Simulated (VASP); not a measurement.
# Elastic tensor: band parallelism (NCORE) with strains that lower the symmetry

The strains lower the symmetry, so the set of k points changes, which VASP can't do with NCORE above 1.

Each of these inputs has this fault, where another one for the same material works.

| Material | Functional | What happens |
|---|---|---|
| SiC, F-43m (no. 216) | LDA | stops |
| C, Fd-3m (no. 227) | PBEsol | stops |
| MnO, R-3m (no. 166) | PBEsol+U | stops |
| GaP, F-43m (no. 216) | PBE | stops |
| GaSb, F-43m (no. 216) | PBE | stops |
| BeTe, F-43m (no. 216) | PBEsol | stops |
| PbTe, Fm-3m (no. 225) | PBE | stops |
| BP, F-43m (no. 216) | PBEsol | stops |

VASP's message: «VASP internal routines have requested a change of the k-point set. Unfortunately, this is only possible if NPAR=number of nodes. Please remove the tag NPAR from the INCAR file and restart the calculation».

The input for SiC that works:

INCAR:
```
PREC = Accurate
ENCUT = 600
EDIFF = 1E-7
ISMEAR = 0
SIGMA = 0.02
LREAL = F
LASPH = T
ALGO = Normal
NELM = 120
LWAVE = F
LCHARG = F
GGA = CA
IBRION = 6
NFREE = 2
POTIM = 0.015
NSW = 1
ISIF = 3
KPAR = 2
```

KPOINTS:
```
Automatic mesh
0
Gamma
  10 10 10
  0 0 0
```

POSCAR:
```
SiC
1.0
    0.0000000000      2.1651655155      2.1651655155
    2.1651655155      0.0000000000      2.1651655155
    2.1651655155      2.1651655155      0.0000000000
Si C
1 1
Direct
    0.0000000000      0.0000000000      0.0000000000
    0.7500000000      0.7500000000      0.7500000000
```

Commands:
```
cat potpaw_LDA.64/Si/POTCAR potpaw_LDA.64/C/POTCAR > POTCAR
mpirun -np 2 vasp_std > vasp.out
```

Changes against the working input:
```
- KPAR = 2
+ KPAR = 1
+ NCORE = 2
```

Run times: 24 timed runs behind this (inputs of 2 to 4 atoms; 8 unconverged or failed) lasted 4.7 s to 1.9 h of wall time each (median 2.7 min), on 2 to 4 MPI ranks of various AMD EPYC and Intel Xeon processors. Of these: LDA relaxation (2 atoms), 25 min on 2 MPI ranks; PBEsol+U relaxation (4 atoms), 1.9 h on 4 MPI ranks. The times give a sense of scale, and aren't a controlled comparison. The hosts were shared with other jobs, which can slow a run.
